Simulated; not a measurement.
# One relaxed cell of CsGeI₃ at several levels

A database entry relaxed whole under r2SCAN at zero pressure (R3m, No. 160):

```
I Cs Ge
1.0
     4.23318    2.44402    3.64482
    -4.23318    2.44402    3.64482
     0.00000   -4.88805    3.64482
I Cs Ge
3 1 1
Direct
  0.50568 0.99538 0.50568
  0.50568 0.50568 0.99538
  0.99538 0.50568 0.50568
  0.00886 0.00886 0.00886
  0.54643 0.54643 0.54643
```

Single points on this cell with plane-wave PAW DFT (r2SCAN 500 eV, hybrids 420 eV; fermi-dirac occupations of width 0.020 eV; no moments): r2SCAN on a 6×6×6 Γ-centred mesh; r2SCAN with spin-orbit coupling on a 6×6×6 Γ-centred mesh; HSE06 on a 4×4×4 Γ-centred mesh; PBE0 on a 4×4×4 Γ-centred mesh.

Question: How do gap, pressure and charges move from level to level?

Answer: The runs give:

```
                          level  gap (eV), or kind  pressure (GPa)  Bader charge of I (e)  Bader charge of Cs (e)  Bader charge of Ge (e)
                         r2SCAN               1.23            -0.1                  -0.53                   +0.87                   +0.71
r2SCAN with spin-orbit coupling               1.13             0.0                  -0.52                   +0.87                   +0.70
                          HSE06               1.52             0.1                  -0.55                   +0.87                   +0.78
                           PBE0               2.13             0.1                  -0.55                   +0.87                   +0.78
```

Under r2SCAN the gap is 1.23 eV, over mesh and band path. HSE06 moves it by +0.28 eV and PBE0 by +0.90 eV; PBE0 keeps its exact exchange at long range, which widens the gap over HSE06's by 0.61 eV on their common mesh. Spin-orbit coupling moves the r2SCAN gap by -0.10 eV, which the hybrid values lack.

Caveats: the relaxation kept the start's symmetry; HSE06 is read on its mesh and at the zone's corners, PBE0 on its mesh alone; hybrid pressures are good to a few tenths of a GPa; pressure is positive in compression.

Run times: 5 timed runs behind this (inputs of 5 atoms) needed 55 s to 6.5 min of wall time each (median 2.7 min), on 2 threads of Intel Xeon Platinum 8488C (Sapphire Rapids). Launch command: `dft run input.yaml --threads 2 --pin off --max-ram 5632MiB --backend cpu --events-out ev --progress --plain --runs-dir out`. The hosts were shared, so the times are rough. The program was a development build.
